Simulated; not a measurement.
How the vibrations of Ti change with volume

Level of theory: DFT PBEsol, scalar-relativistic, plane waves, PAW. Settings: 420 eV plane-wave cutoff, Γ-centred 20×20×20 mesh, Fermi-Dirac smearing of 0.15 eV. No spin polarisation. Phonons by linear response, acoustic sum rule imposed.

Relaxed structure:
```yaml
crystal:
  lattice:
    - [0.00000, 2.03184, 2.03184]
    - [2.03184, 0.00000, 2.03184]
    - [2.03184, 2.03184, 0.00000]
  atoms:
    - { symbol: Ti, position: [0.00000, 0.00000, 0.00000] }
```

In a metal, frequencies depend on the k mesh and the smearing, soft modes most.

Cells at 0.98 and 1.02 times the equilibrium volume were relaxed in shape and atoms as far as symmetry leaves them free; γ = −d ln ν / d ln V, modes matched by rank. Linear response on a 2×2×2 q mesh; q in fractions of the reciprocal vectors.

Question: Give the frequencies (cm⁻¹) at the three volumes and the mode Grüneisen parameters.

Answer:
```
               q  0.98 V    V  1.02 V      γ  degeneracy
 0.00 0.00 -0.50      90   91      92  -0.53           2
 0.00 0.00 -0.50     203  190     178   3.19           1
0.00 -0.50 -0.50     189  186     184   0.71           2
0.00 -0.50 -0.50     235  222     210   2.81           1
```

Question: What pressures hold the two strained cells, and what bulk modulus follows?

Answer: 2.35 GPa at 0.98 V and -2.16 GPa at 1.02 V, so B = −dP/d ln V ≈ 113 GPa.

This fcc form isn't the element's structure at ambient conditions.

Cost: 6 runs of about 5.4 core-minutes in all, on AMD EPYC 7R43 (Zen 3) (shared hosts).